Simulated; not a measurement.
## Settings compared: ScB2

Launch command:

```bash
dft run input.yaml --threads 1 --pin off --max-ram 2560MiB --backend cpu --events-out ev --progress --plain --runs-dir out
```

Input:

```yaml
crystal:
  lattice:
    - [1.559781, 2.701619, 0.0]
    - [-1.559781, 2.701619, 0.0]
    - [0.0, 0.0, 3.485986]
  atoms:
    - { symbol: Sc, position: [0.0, 0.0, 0.0] }
    - { symbol: B, position: [0.3333, 0.3334, 0.5] }
    - { symbol: B, position: [0.6666, 0.6667, 0.5] }
  symmetry: { tolerance: 0.0003 }
kpoints:
  mp_grid: { grid: [7, 7, 5], shift: [0, 0, 0] }
magnetization:
  spin_polarized: false
scf:
  occupations: { method: fermi_dirac }
hamiltonian:
  pseudopotentials: { kind: paw }
  xc: pbe
basis:
  ecutwfc: 420
output:
  forces: true
  stress: true
  eigenvalues: true
  write_density: true
  write_potential: true
  elf: true
  volumetric_format: npy
```

Origin of the cell: a database entry, scaled a little.

The smearing width isn't typed, so it takes its default of 0.1 eV.

Output of this run (shortened):

```
SCF iter   1: F=—  HF=-2450.179724 eV  Δρ=2.12e-3  dr2=1.16e-3
SCF iter   2: F=—  HF=-2450.179203 eV  Δρ=1.21e-3  dr2=5.36e-4
SCF iter   3: F=—  HF=-2450.179058 eV  Δρ=1.64e-4  dr2=6.18e-6
SCF iter   4: F=—  HF=-2450.179034 eV  Δρ=4.39e-5  dr2=3.03e-7
SCF iter   5: F=-2450.179034 eV  HF=-2450.179034 eV  Δρ=7.99e-6  dr2=7.85e-9
SCF iter   6: F=-2450.179034 eV  HF=-2450.179034 eV  Δρ=7.70e-7  dr2=8.59e-11
SCF 1 converged in 6 iterations: F = -2450.179034 eV  dr2 = 8.59e-11
SCF converged after 6 iterations
Free energy (F): -2450.179034 eV
Harris-Foulkes:  -2450.179034 eV  (|F-HF|=5.32e-11)
Internal energy: -2450.148285 eV  (E = F + TS)
E sigma→0 (E₀):  -2450.163659 eV
Entropy (-TS):   -0.030749 eV (-10.250 meV/atom)
Fermi energy:    12.471450 eV
--- Per-component energies (eV) ---
  E_band       = -85.045962
  E_kinetic    = 363.855885
  E_local      = -723.565343  (includes V_loc(G=0)·N_el)
  E_nonlocal   = 104.143952
  E_hartree    = 250.608108
  E_xc         = -171.532383
  E_vxc        = -209.453221  (∫ρ·V_xc dr)
  E_paw        = -1112.622418  (= ΣΔE_a)
  E_vpaw       = -121.243648  (= ΣTr[D̂ρ^β])
  E_aug_tail   = 0.000001  (compensation charges beyond the density's cutoff)
  E_ewald      = -1161.036088
  E_smearing   = -0.030749  (= −TS)
  Σ components = -2450.179034   (vs F -2450.179034, Δ=0.00e0)
--- Forces (eV/Å), atoms counted from 1 ---
  atom   1  Sc     0.000000     0.000000     0.000000
  atom   2  B     -0.000000     0.000000     0.000000
  atom   3  B     -0.000000    -0.000000     0.000000
  max |Σ_I F_I| component: 1.48e-16 eV/Å
--- Stress (GPa, compression-positive) ---
        4.507777      -0.000000       0.000000
        0.000000       4.507777       0.000000
        0.000000       0.000000       5.994859
  P = ⅓ Tr σ = 5.0035 GPa (50.035 kbar)
```

The same input was run again with these changes:

1. `magnetization` { spin_polarized: false } → { spin_polarized: true } (starts: ferro); `scf.n_extra_bands` default → 2; `scf.initial_density.chi_scale` default → 0.1; typed moments: Sc1 3, B2 3, B3 2
2. `basis.ecutrho_ratio` default → 6; `scf.occupations.method` fermi_dirac → gaussian; `scf.occupations.width` default → 0.1; `hamiltonian.hubbard` default → { sites: [{ species: Sc, l: d, u_eff: 8.0 }], double_counting: fll }
3. `scf.eigensolver.kind` default → davidson
4. `crystal.atoms[0].symbol` Sc → Xx; `scf.max_iter` default → 100

```
 run            end  SCF iterations  P (GPa)  max force component (eV/Å)  moment (μB)  ΔE(σ→0) (meV/atom)
base      converged               6     5.00                       0.000            –                   0
   1  input refused               0        –                           –            –                   –
   2      converged               8    17.15                       0.000            –                   –
   3      converged               6     5.00                       0.000            –                0.00
   4  input refused               0        –                           –            –                   –
```

Energies are compared only where functional, datasets, charge and starting cell are the same.

Caveats of the base run: no moments, though an odd count or open d shells may carry them; the k mesh is coarse if the cell is a metal.

The base run took 1.6 s of wall time on 1 CPU thread(s) of a shared host, from the program's own first density.
